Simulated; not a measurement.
# Computed properties of Li₂O₂ (P6_3/mmc)

All numbers come from an electronic-structure code. Calculated for a static, non-magnetic cell.

Li₂O₂ (P6_3/mmc) from a database of computed structures, relaxed with r2SCAN. Space group P6_3/mmc (No. 194), hexagonal; a = 3.112 Å, c = 7.595 Å in the conventional setting, 7.96 Å³ an atom. Li is surrounded by 6 O at 2.12 Å; Li is surrounded by 6 O at 1.95 Å; O is surrounded by 1 O at 1.53 Å and 6 Li at 1.95–2.12 Å.

```cif
data_structure
_symmetry_space_group_name_H-M 'P 1'
_symmetry_Int_Tables_number 1
_cell_length_a 3.1118
_cell_length_b 3.1118
_cell_length_c 7.5954
_cell_angle_alpha 90.000
_cell_angle_beta 90.000
_cell_angle_gamma 120.000
_cell_volume 63.70
loop_
_atom_site_label
_atom_site_type_symbol
_atom_site_fract_x
_atom_site_fract_y
_atom_site_fract_z
_atom_site_occupancy
Li1 Li 0.00000 0.00000 0.00000 1
Li2 Li 0.00000 0.00000 0.50000 1
Li3 Li 0.33333 0.66667 0.25000 1
Li4 Li 0.66667 0.33333 0.75000 1
O1 O 0.33333 0.66667 0.64940 1
O2 O 0.66667 0.33333 0.14940 1
O3 O 0.66667 0.33333 0.35060 1
O4 O 0.33333 0.66667 0.85060 1
```

Relaxed lattice by functional, symmetry kept:
```
functional   k mesh  a (Å)  c (Å)  volume (Å³/atom)
       PBE  12×12×4  3.160  7.690              8.31
    r2SCAN  12×12×4  3.112  7.595              7.96
    PBEsol  12×12×4  3.123  7.565              7.99
       LDA  12×12×4  3.060  7.411              7.51
```

Gaps on the r2SCAN cell, each the least over its mesh and the special points:

| level | k mesh | gap (eV) | kind | edges | least direct gap (eV) | rough cost |
| --- | --- | --- | --- | --- | --- | --- |
| LDA | 12×12×4 | 2.07 | indirect | Γ–M (0.21) → Γ | 2.08 | 5 core-seconds |
| PBE | 12×12×4 | 2.23 | indirect | Γ–M (0.20) → Γ | 2.24 | 6 core-seconds |
| r2SCAN | 12×12×4 | 2.83 | indirect | Γ–M (0.21) → Γ | 2.84 | 10 core-seconds |
| HSE06 | 6×6×2 | 4.44 | indirect | Γ–M (0.21) → Γ | 4.44 | 80 core-seconds |
| DDH-PBE0 | 6×6×2 | 6.08 | indirect | Γ–M (0.21) → Γ | 6.08 | 2.3 core-minutes |
| PBE0 | 6×6×2 | 5.21 | indirect | Γ–M (0.21) → Γ | 5.22 | 80 core-seconds |
| r2SCAN0 | 6×6×2 | 5.61 | indirect | Γ–M (0.21) → Γ | 5.61 | 2.5 core-minutes |

PBE: smearing of 0.02 eV; the others have fixed occupations.
Wave cutoffs: 420 eV, 500 eV (r2SCAN, r2SCAN0).
Points off the special ones are mesh points or PBE's searched band edges, reused at the other levels.
Costs come from shared machines and give only the order; PBE's includes the band path. The runs had 4 threads of Intel(R) Xeon(R) Platinum 8488C (Sapphire Rapids), on a shared host.

The HSE06 gap is indirect, 4.436 eV (Γ–M (0.21 of the way from Γ) to Γ), below the direct gap of 4.443 eV at Γ. Least and direct gap differ so little that the kind isn't settled.

r2SCAN covers 27 % of the step from PBE to HSE06, while HSE06 needs about 8 times r2SCAN's cost (on a coarser mesh). Direct and least gap lie within 0.04 eV at some levels, so the kind of gap isn't settled.

r2SCAN (ground state on 9×9×4): The clamped-ion dielectric constant comes out as 2.53 along x and y, 3.58 along z. Born charges, averaged over directions: Li +0.93 to +1.13, O -1.03 e. PBE (ground state on 9×9×4): The electronic dielectric tensor ε∞ is 2.72 along x and y, 3.88 along z. Born charges, averaged over directions: Li +0.93 to +1.13, O -1.03 e.

The meshes of the hybrids are coarse, so their gaps aren't converged to the digits shown.
